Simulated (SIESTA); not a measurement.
**Cr in SIESTA: the effect of fixed moment**

The system is Cr.

```
Cr
1.0
     1.14705   -2.46703    0.00000
     1.14705    2.46703    0.00000
     0.00000    0.00000    4.06431
Cr
2
Direct
  0.87053 0.12947 0.75000
  0.12947 0.87053 0.25000
```

This isn't the form of Cr at room conditions, which is bcc.

Alike in all runs:

```yaml
Program: SIESTA 5.4.2
Task: single point
Functional: PBE
Potentials_or_basis: PseudoDojo 0.4 standard (PBE files)
Basis: DZP (energy shift 0.003 Ry; two zetas on semicore shells)
Grid_cutoff: 800 Ry
Energy_shift: 0.003 Ry
k_mesh: 9 × 9 × 5
Occupations: fermi-dirac, width 0.05 eV
Spin: collinear spin, ferromagnetic start
Starting_moments: "[3.0, 3.0] μB"
```

```csv
fixed moment,energy over the lowest run (meV/atom),pressure (GPa),largest force (eV/Å)
2,0.0,14.4,0.32
3,226.2,22.5,0.38
4,?,?,?
6,1355.0,64.8,0.65
8,2516.0,106.3,0.71
```

Question: What does the run with fixed moment 4 give?

Answer: Energy over the lowest run 526.3 meV/atom; pressure 33.2 GPa; largest force 0.51 eV/Å.

Worked out: A parabola through the other rows of the energy over the lowest run, of slope 339 meV/atom per unit of fixed moment there, gives 520.5 meV/atom, against the run's 526.3. A parabola through the other rows of the pressure, of slope 12.6 GPa per unit of fixed moment there, gives 34.0 GPa, against the run's 33.2. A parabola through the other rows of the largest force, of slope 0.0825 eV/Å per unit of fixed moment there, gives 0.50 eV/Å, against the run's 0.51.

Caveats: the basis of atomic orbitals isn't converged, which shifts pressures, moduli and gaps; the total moment is fixed, so each spin has its own Fermi level; the moment is held away from its start (some runs); the pressure on the cell as given is tens of GPa (some runs).

Time and hardware: 5 timed runs behind this (PBE single point; inputs of 2 atoms) took 3.7 to 4.1 min of wall time each (median 3.9 min), on one thread of Intel Xeon 6975P-C (Granite Rapids). Launch command of the longest: `siesta < Cr.fdf > Cr.out 2>&1`. The hosts were shared with other jobs, which can slow a run.
